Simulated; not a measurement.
# Why doesn't this V₂O₅ calculation finish?

V₂O₅ is taken in the coordinates of a database entry, unrelaxed (space group P2_1/m), 14 atoms in the cell. Forces or pressure are large there, so the entry is far from the computed equilibrium and may be faulty or of a sample under other conditions. Source: COD entry 2102582; the sample's temperature and pressure aren't taken into account, and it need not be the stable phase.

These are results of an electronic-structure code, DFT, PBE, PAW, plane waves, scalar-relativistic, not measurements.

```yaml
crystal:
  lattice:
    - [6.28460456, 0.0, 0.0]
    - [0.0, 3.57177, 0.0]
    - [-0.00856903, 0.0, 7.11399484]
  atoms:
    - { symbol: V, position: [0.8103, 0.75, 0.0998], spin: 2.0 }
    - { symbol: V, position: [0.1897, 0.25, 0.9002], spin: 2.0 }
    - { symbol: V, position: [0.2557, 0.75, 0.2773], spin: 2.0 }
    - { symbol: V, position: [0.7443, 0.25, 0.7227], spin: 2.0 }
    - { symbol: O, position: [0.4374, 0.25, 0.8241] }
    - { symbol: O, position: [0.5626, 0.75, 0.1759] }
    - { symbol: O, position: [0.1464, 0.75, 0.9693] }
    - { symbol: O, position: [0.8536, 0.25, 0.0307] }
    - { symbol: O, position: [0.3248, 0.75, 0.4914] }
    - { symbol: O, position: [0.6752, 0.25, 0.5086] }
    - { symbol: O, position: [0.9576, 0.75, 0.3012] }
    - { symbol: O, position: [0.0424, 0.25, 0.6988] }
    - { symbol: O, position: [0.2627, 0.25, 0.1992] }
    - { symbol: O, position: [0.7373, 0.75, 0.8008] }
magnetization:
  spin_polarized: true
hamiltonian:
  xc: pbe
  pseudopotentials: { kind: paw }
basis:
  ecutwfc: 420
kpoints:
  mp_grid: { grid: [3, 5, 3] }
scf:
  occupations: { method: gaussian, width: 0.03 }
  lower_state_search: "off"
  max_iter: 12
output:
  forces: true
  stress: true
```

The starting density is a sum of atomic densities.

Gaps of semilocal functionals run low against measured ones. Only one magnetic start was run, with no search, so the state need not be the lowest.

The run was started with:
```sh
dft run input.yaml --threads 2 --pin off --max-ram 5120MiB --backend cpu --events-out ev --progress --plain --runs-dir out
```

Wall time and machine: 12 s on 2 threads of Arm Neoverse V2, with other jobs on the host, peak memory 0.57 GiB.

```
iteration  Harris–Foulkes energy + 17335 (eV)  largest residual (eV)  M (μB)  absolute moment (μB)
        1                              0.9797               6.08e+01    0.14                  4.55
        2                              3.4306               1.02e+01    0.00                  2.67
        3                              4.1683               4.40e+00    0.00                  2.63
        4                              4.6492               1.62e+00    0.00                  2.22
        5                              4.5842               1.01e+00    0.00                  1.78
        6                              4.4610               5.97e-01    0.00                  1.52
        7                              4.3694               3.59e-01    0.00                  1.30
        8                              4.3210               2.28e-01    0.00                  1.10
        9                              4.1407               9.15e-01    0.00                  0.41
       10                              4.2465               4.80e-02    0.00                  0.61
       11                              4.2205               3.23e-03    0.00                  0.11
       12                              4.2193               4.71e-03    0.00                  0.04
```

The run ends with: did not converge after 12 iterations: dr2 = 4.71e-3 (threshold 1.00e-7), under the density mixer `msr1`, which `scf.mixing.algorithm: auto` chose by the deck's other keys (type `scf.mixing.algorithm: msr1` to keep it) [...]

Q: Diagnose the failure and say what to change.

A: The run is cut off after 12 iterations, too early to settle (residual 6.1e+01 eV at the start, 4.7e-03 eV at the end). The setting at fault is “iteration limit 12”: with the default settings (MSR1 mixing, preconditioner Resta) the same cell converges in 22 iterations, non-magnetic, a gap of 1.68 eV on the k-mesh. The iteration limit is simply too low. Changes that cure it: iteration limit raised to 200 (22 iterations).
